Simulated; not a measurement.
## WO2: how the plane-wave cutoff moves the results

Computed with DFT PBE, scalar-relativistic, plane waves, PAW.

```cif
data_structure
_symmetry_space_group_name_H-M 'P 1'
_symmetry_Int_Tables_number 1
_cell_length_a 4.8733
_cell_length_b 4.9157
_cell_length_c 2.7687
_cell_angle_alpha 90.594
_cell_angle_beta 90.467
_cell_angle_gamma 89.355
_cell_volume 66.32
loop_
_atom_site_label
_atom_site_type_symbol
_atom_site_fract_x
_atom_site_fract_y
_atom_site_fract_z
_atom_site_occupancy
W1 W 0.00684 0.01130 0.97571 1
W2 W 0.49423 0.48977 0.51879 1
O1 O 0.30254 0.29963 0.99844 1
O2 O 0.20471 0.79076 0.52599 1
O3 O 0.70303 0.71013 0.99107 1
O4 O 0.78554 0.21058 0.47730 1
```

```
Γ-centred k-mesh               : 6×6×10
occupation rule                : Gaussian smearing, 0.1 eV
spin treatment                 : unpolarised
valence charge of the PAW sets : W 14, O 6
```

The atoms are held and the plane-wave cutoff is swept. Energies are extrapolated to zero smearing and count from the reference run, 600 eV. The cell was strained and its atoms displaced at random, so that forces don't vanish. Spin–orbit coupling is left out. Pressure is positive in compression and holds a correction for the finite cutoff (Pulay stress).

Times are rough; the reference took 61 s on 1 thread of Intel(R) Xeon(R) Platinum 8259CL CPU @ 2.50GHz (Skylake/Cascade Lake) (shared host), peak memory 0.89 GiB.

(1) One run gave ΔE = 5313 meV/atom and P = 25.46 GPa. Which plane-wave cutoff did it use, of 200, 250, 300, 350, 420?

## Answers

(1) 200 eV. All runs:

```csv
cutoff (eV),ΔE (meV/atom),P (GPa),largest change of a force component (eV/Å),plane waves at Γ,wall time (s)
200,5313,25.46,1.121,421,19
250,1342,11.64,0.182,605,20
300,317,12.75,0.045,769,25
350,62.2,13.75,0.008,1007,29
420,4.29,13.76,0.001,1307,40
600,0.00,13.77,0.000,2219,61
```